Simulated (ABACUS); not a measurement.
Write the native input for ABACUS 3.10.1 that does the following.

```
Task                                          : single point
Functional                                    : PBE
Potentials or basis                           : PseudoDojo NC SR 0.4.1 PBE standard
Cutoff                                        : 680 eV
Density cutoff                                : 2721 eV
Basis                                         : plane waves
k mesh                                        : 7 × 7 × 7
Occupations                                   : fermi-dirac, width 0.05 eV
Spin                                          : no spin polarisation
Radial cutoff of the potentials (pseudo_rcut) : 10 bohr
SCF threshold on the density                  : 1e-08
Max SCF steps                                 : 100
Eigensolver                                   : dav
Mixing                                        : broyden
Mixing share                                  : 0.7
Symmetry key                                  : 1
Bands                                         : 13
```

Cs:

```
CELL_PARAMETERS angstrom
-2.55385 2.55385 9.59607
2.55385 -2.55385 9.59607
2.55385 2.55385 -9.59607
ATOMIC_POSITIONS crystal
Cs 0.50393 0.50171 0.00437
Cs 0.25645 0.74581 0.50501
```

This isn't the form of Cs at room conditions, which is bcc.

The cell isn't the ideal one: atoms moved at random, drawn with an rms of 0.05 Å.

One way to write it, as run:

INPUT

```
INPUT_PARAMETERS
suffix              Cs
calculation         scf
basis_type          pw
pseudo_dir          ./
symmetry            1
dft_functional      pbe
ecutwfc             50
pseudo_rcut         10
nspin               1
nbands              13
ks_solver           dav
smearing_method     fd
smearing_sigma      0.00367493
scf_thr             1e-08
scf_nmax            100
mixing_type         broyden
mixing_beta         0.7
cal_force           1
cal_stress          1
out_chg             1
out_pot             2
out_elf             1
```

STRU

```
ATOMIC_SPECIES
Cs 132.9055 Cs.upf

LATTICE_CONSTANT
1.8897261246

LATTICE_VECTORS
-2.5538463026 2.5538463026 9.5960667852
2.5538463026 -2.5538463026 9.5960667852
2.5538463026 2.5538463026 -9.5960667852

ATOMIC_POSITIONS
Direct

Cs
0.0
2
0.5039260000 0.5017080000 0.0043740000 1 1 1
0.2564550000 0.7458060000 0.5050110000 1 1 1
```

KPT

```
K_POINTS
0
Gamma
7 7 7 0 0 0
```

Potentials or basis: PseudoDojo NC SR 0.4.1 PBE standard, plane waves.

Launch:

```bash
$ OMP_NUM_THREADS=1 mpirun -np 4 abacus > log
```

It gave:

| Quantity | Value |
| --- | --- |
| Pressure | 0.0 GPa |
| Largest force | 0.009 eV/Å |
| Band gap on the k mesh | none (metal or under the smearing width) |

Wall time 6.7 min on 4 MPI ranks on Intel(R) Xeon(R) Platinum 8488C (Sapphire Rapids) (shared host), peak memory 0.84 GiB a rank.
